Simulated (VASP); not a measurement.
Here is a VASP 6.6.1 calculation.

Contents of INCAR:

```
SYSTEM = InAs
  ALGO = Normal
  EDIFF = 1E-7
  ENCUT = 520
  GGA = PS
  ISIF = 2
  ISMEAR = -1
  LASPH = .True.
  LCHARG = .True.
  LELF = .True.
  LREAL = .False.
  LVHAR = .True.
  LWAVE = .False.
  NBANDS = 26
  NELM = 100
  PREC = Accurate
  SIGMA = 0.05
```

KPOINTS

```
k-points
0
Gamma
  7 7 4
  0 0 0
```

Contents of POSCAR:

```
InAs
1.0
    4.3113997005      0.0000000000      0.0000000000
   -2.1556998503      3.7337816665      0.0000000000
    0.0000000000      0.0000000000      7.0887855800
In As
2 2
Direct
    0.3333333333      0.6666666667      0.0005881400
    0.6666666667      0.3333333333      0.5005881400
    0.3333333333      0.6666666667      0.3749118600
    0.6666666667      0.3333333333      0.8749118600
```

Potentials or basis: VASP PAW PBE potentials, release 64 (In_d, As).

The run is started by

```console
$ cat potpaw_PBE.64/In_d/POTCAR potpaw_PBE.64/As/POTCAR > POTCAR
$ mpirun -np 1 vasp_std > vasp.out
```

Task: Predict the largest force.

Result: 0.003 eV/Å.

Task: Predict the pressure.

Result: -0.6 GPa.

Task: What does it give for the band gap on the k mesh?

Result: None (metal or under the smearing width).

Stress tensor (GPa, compression positive):
```
-0.52  0.00  0.00
 0.00 -0.52  0.00
 0.00  0.00 -0.62
```

Caveat: the PAW data sets were made with another functional, which shifts forces and pressure a little; this crystal is a semiconductor, whose small gap the functional closes, so the metal is an error of the method.

Timing: the PBEsol single point behind this (4 atoms in its input) took 38 s of wall time on one MPI rank of AMD EPYC 9R45 (Zen 5). The host was shared, so the time is rough.
